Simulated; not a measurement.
This script drives the program through its Python package.

`zrn_ase_relax.py`:
```python
"""Relax ZrN with an ASE optimiser on forces."""

import warnings

import dft as az
from ase import Atoms
from ase.calculators.calculator import Calculator, all_changes
from ase.optimize import FIRE
import numpy as np


class DFT(Calculator):
    implemented_properties = ["energy", "free_energy", "forces"]

    def calculate(self, atoms=None, properties=("energy",), system_changes=all_changes):
        super().calculate(atoms, properties, system_changes)
        bare = self.atoms.copy()
        bare.set_constraint()
        bare.set_momenta(None)
        job = (
            az.Crystal.from_ase(bare).calculation()
            .functional("r2scan", dispersion="d4")
            .kpoints(7, 7, 7)
            .occupations("cold", width=0.1)
            .forces()
        )
        report = job.run(threads=1, backend="cpu").report
        self.results["energy"] = self.results["free_energy"] = report["lagrangian_ev"]
        self.results["forces"] = np.array(report["forces_ev_ang"])

warnings.simplefilter("ignore")
atoms = Atoms(
    ["Zr", "N"],
    cell=[(0.0, 2.3, 2.3), (2.3, 0.0, 2.3), (2.3, 2.3, 0.0)],
    scaled_positions=[
        (0.5, 0.5, 0.5),
        (0.0, 0.0, 0.0),
    ],
    pbc=True,
)
atoms.rattle(0.1, seed=47)
atoms.calc = DFT()
before = atoms.get_potential_energy(), atoms.get_volume()
optimiser = FIRE(atoms, logfile=None)


def tell():
    fmax = np.linalg.norm(atoms.get_forces(), axis=1).max()
    print(f"step {optimiser.nsteps:2d}  E = {atoms.get_potential_energy():.5f} eV  fmax = {fmax:.4f}  V = {atoms.get_volume():.3f} A^3")


optimiser.attach(tell)
met = optimiser.run(fmax=0.02, steps=12)
print("threshold met:", bool(met), " energy gained:", round(before[0] - atoms.get_potential_energy(), 5), "eV")
print("cell lengths and angles:", np.round(atoms.cell.cellpar(), 3))
print(np.round(atoms.get_scaled_positions(), 4))
```

It is started by `python zrn_ase_relax.py`. How long does it take on 1 thread of Arm Neoverse V2 (shared host), and how much memory does it need?

It took about 110 s, with a peak of 0.55 GiB, for 13 runs of the engine.

```console
$ python zrn_ase_relax.py
step  0  E = -4583.49493 eV  fmax = 2.8946  V = 24.334 A^3
step  1  E = -4583.64324 eV  fmax = 2.2603  V = 24.334 A^3
step  2  E = -4583.82680 eV  fmax = 1.2849  V = 24.334 A^3
step  3  E = -4583.90973 eV  fmax = 0.1334  V = 24.334 A^3
step  4  E = -4583.84546 eV  fmax = 1.1128  V = 24.334 A^3
step  5  E = -4583.85148 eV  fmax = 1.0538  V = 24.334 A^3
step  6  E = -4583.86229 eV  fmax = 0.9432  V = 24.334 A^3
step  7  E = -4583.87579 eV  fmax = 0.7950  V = 24.334 A^3
step  8  E = -4583.88962 eV  fmax = 0.6236  V = 24.334 A^3
step  9  E = -4583.90151 eV  fmax = 0.4247  V = 24.334 A^3
step 10  E = -4583.90902 eV  fmax = 0.1798  V = 24.334 A^3
step 11  E = -4583.91024 eV  fmax = 0.0851  V = 24.334 A^3
step 12  E = -4583.91025 eV  fmax = 0.0840  V = 24.334 A^3
threshold met: False  energy gained: 0.41532 eV
cell lengths and angles: [ 3.253  3.253  3.253 60.    60.    60.   ]
[[0.5356 0.5233 0.4714]
 [0.0335 0.0259 0.9703]]
```

Reading the output:
- Total energies depend on the potentials; only differences at equal settings carry meaning. A total without «per atom» is that of the cell as typed.
- The run is spin-unpolarised.
- Dispersion corrections can be off by several per cent in the lattices of metals, and by several GPa in the pressure at a fixed cell.
- The calculator gives ASE the free energy under both names; ASE's own meaning of energy is the limit of zero smearing.
- For a metal this k-point mesh is coarse: on a finer one energies can move by several to tens of meV an atom and pressures by half a GPa or more, differences at one mesh by less.
- Of the deposited cell: the entry's cell lengths or inner coordinates differ somewhat from later room-temperature determinations.
- The starting cell is as deposited in a crystallographic database; the results hold for this polymorph, which needn't be the stable one.
